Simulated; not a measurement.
The system is ZrTiN2.

```
Zr Ti N
1.0
     3.15874    0.00000    0.00000
     0.00000    3.15874    0.00000
     0.00000    0.00000    4.45966
Zr Ti N
1 1 2
Direct
  0.00000 0.00000 0.00000
  0.50000 0.50000 0.50000
  0.50000 0.50000 0.00000
  0.00000 0.00000 0.50000
```

The cell comes from a database or a generator and needn't be the stable form of this composition.

- Program: an electronic-structure code
- Task: relaxation of cell and atoms
- Functional: LDA
- Potentials or basis: built-in PAW
- Cutoff: 420 eV (not typed: the program's choice for these potentials)
- k mesh: 6 × 6 × 5
- Occupations: fermi-dirac, width 0.05 eV
- Spin: no spin polarisation
- Hubbard terms: Ti d U = 5 eV, Zr d U = 5 eV

At the start: volume 11.12 Å³/atom.

Question: Where does the relaxation end?

Answer: It ends after 8 steps and the volume is 10.74 Å³/atom (-3.4 %); space group P4/mmm (No. 123, to 0.05 Å).

The path:
| step | energy change (eV) | largest force (eV/Å) | volume (Å³) |
| --- | --- | --- | --- |
| 1 | 0.0000 | 0.0000 | 44.50 |
| 2 | -0.0480 | 0.0000 | 42.62 |
| 3 | -0.0496 | 0.0000 | 43.01 |
| 4 | -0.0497 | 0.0000 | 43.00 |
| 5 | -0.0498 | 0.0000 | 43.00 |
| 6 | -0.0455 | 0.0000 | 43.00 |
| 7 | -0.0456 | 0.0000 | 42.97 |
| 8 | -0.0454 | 0.0000 | 42.97 |

Final structure:
```xyz
4
Lattice="3.1302 0.0000 0.0000 0.0000 3.1302 0.0000 0.0000 0.0000 4.3857" Properties=species:S:1:pos:R:3 pbc="T T T"
Zr    0.0000    0.0000    0.0000
Ti    1.5651    1.5651    2.1928
N     1.5651    1.5651    0.0000
N     0.0000    0.0000    2.1928
```

Caveat: the plane-wave basis is chosen anew once the cell has moved, so the energies of steps on either side of that aren't comparable; the pressure holds a Pulay correction of +0.6 GPa for the finite cutoff; U without spin polarisation on a metal has little footing; the PAW data sets come from PBE, with cores solved anew for the run's functional, which leaves a small shift of forces and pressure.

The LDA+U cell relaxation behind this (4 atoms in its input) took 12 s of wall time on 2 threads of Arm Neoverse V2, with a peak memory of 0.39 GiB. Command: `dft run input.yaml --threads 2 --pin off --max-ram 5632MiB --backend cpu --events-out ev --progress --plain --runs-dir out`. The host was shared, and the program was a development build.
